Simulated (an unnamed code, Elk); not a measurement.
**Code against code: CsAu (Pm-3m)**

```
Cs Au
1.0
     4.25800    0.00000    0.00000
     0.00000    4.25800    0.00000
     0.00000    0.00000    4.25800
Cs Au
1 1
Direct
  0.50000 0.50000 0.50000
  0.00000 0.00000 0.00000
```

Cell and positions are as listed in the database, not relaxed. Both programs use PBEsol, scalar-relativistic bands, a 6×6×6 mesh for the density and a 12×12×12 mesh for the levels. Elk 11.2.3 with local patches: APW+lo, RKmax 7.5, extra and conduction local orbitals on the fine mesh. The unnamed code: LAPW with a basis error target of 1 meV/atom.

(1) Elk gives a gap of 0.935 eV and a least direct gap of 1.563 eV on the mesh. What does the unnamed code give?

(2) How do the interband spectra along x compare, as means of ε₂ over windows of 3 eV (independent particles; Gaussian lines of σ = 0.15 eV in the unnamed code, Lorentzian lines of half width 0.11 eV in Elk)?

No band mass at Γ could be compared: the edges lie elsewhere.

## Answers

(1) 0.891 and 1.528 eV: differences of -44 and -35 meV.

(2) 

```csv
window (eV),Elk,unnamed code,unnamed code/Elk
3 to 6,5.55,5.79,1.04
6 to 9,1.82,1.81,0.99
9 to 12,1.60,1.59,0.99
12 to 15,2.11,2.15,1.02
15 to 18,1.43,1.44,1.01
18 to 21,1.04,1.06,1.02
21 to 24,0.56,0.53,0.96
24 to 27,0.42,0.42,0.99
```

Lorentzian tails move some weight between windows, most of all next to a gap or a strong peak.

Known limits: no spin-orbit coupling on heavy atoms; semilocal gaps are low, and what follows the gap (onsets, screening, light masses) shifts with it; filled d bands lie too high at this level, so their transitions start too early.

Cost (inputs of 2 atoms), wall time on one thread of Arm Neoverse V1: PBEsol band structure in the unnamed code, 3 min. The hosts were shared with other jobs. The unnamed code was a development build.
